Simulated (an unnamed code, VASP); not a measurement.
# One calculation of Na2S, two programs

```
Na S
1.0
     4.59734    0.00000    0.00000
    -2.29867    3.98141    0.00000
     0.00000    0.00000   22.63057
Na S
4 2
Direct
  0.00000 0.00000 0.37560
  0.33333 0.66667 0.45853
  0.66667 0.33333 0.54095
  0.00000 0.00000 0.62067
  0.66667 0.33333 0.41707
  0.33333 0.66667 0.58389
```

Alike in both runs: functional PBEsol; k mesh 6 × 6 × 1; occupations gaussian, width 0.05 eV; no spin polarisation.

The unnamed code relaxed the structure, and its values are those at the end. VASP's run is a single point on that final structure, the one shown.

|  | VASP | unnamed code |
| --- | --- | --- |
| version | VASP 6.6.1 | unnamed code |
| potentials or method | VASP PAW PBE potentials, release 64 (Na_pv, S) | scalar-relativistic, plane waves, PAW |
| plane-wave cutoff (eV) | 520 | 420 |
| valence electrons in the cell | 40 | 48 |

The unnamed code gave:

* gap on the k mesh at the Fermi level (eV): 2.32
* least direct gap on the mesh (eV): 2.32
* rms of the force components (eV/Å): 0.070

Problem. Estimate VASP's values.

Solution. gap on the k mesh at the Fermi level (eV): 2.31; least direct gap on the mesh (eV): 2.31; rms of the force components (eV/Å): 0.070.

The two sets of potentials don't hold the same shells in valence.

Caveats: the PAW data sets were made with another functional, which shifts forces and pressure a little (VASP).
